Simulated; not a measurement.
Starting structure of a cell relaxation (symmetry kept):

```cif
data_structure
_symmetry_space_group_name_H-M 'P 1'
_symmetry_Int_Tables_number 1
_cell_length_a 4.9594
_cell_length_b 5.6429
_cell_length_c 2.7229
_cell_angle_alpha 90.000
_cell_angle_beta 90.000
_cell_angle_gamma 90.000
_cell_volume 76.20
loop_
_atom_site_label
_atom_site_type_symbol
_atom_site_fract_x
_atom_site_fract_y
_atom_site_fract_z
_atom_site_occupancy
Fe1 Fe 0.50000 0.50000 0.50000 1
Fe2 Fe 0.00000 0.00000 0.00000 1
P1 P 0.32920 0.86771 0.50000 1
P2 P 0.67080 0.13229 0.50000 1
P3 P 0.17080 0.36771 0.00000 1
P4 P 0.82920 0.63229 0.00000 1
```

Level of theory: DFT PBE+D3(BJ), scalar-relativistic, plane waves, PAW.

Cutoff 420 eV; k points 8×6×14 on the computed 6-atom cell (Γ-centred); Gaussian smearing, width 0.02 eV; no spin polarisation.

Question: What does it relax to?

Answer: The volume decreases by 0.41 Å³/atom to 12.29 Å³/atom, and the energy falls by 7.9 meV/atom. Final structure:
```
Fe P
1.0
     4.91974    0.00000    0.00000
     0.00000    5.58700    0.00000
     0.00000    0.00000    2.68246
Fe P
2 4
Direct
  0.50000 0.50000 0.50000
  0.00000 0.00000 0.00000
  0.32965 0.86735 0.50000
  0.67035 0.13265 0.50000
  0.17035 0.36735 0.00000
  0.82965 0.63265 0.00000
```

Cost: 1 run of about 1.3 core-minutes, on Intel Xeon 6975P-C (Granite Rapids) (shared hosts).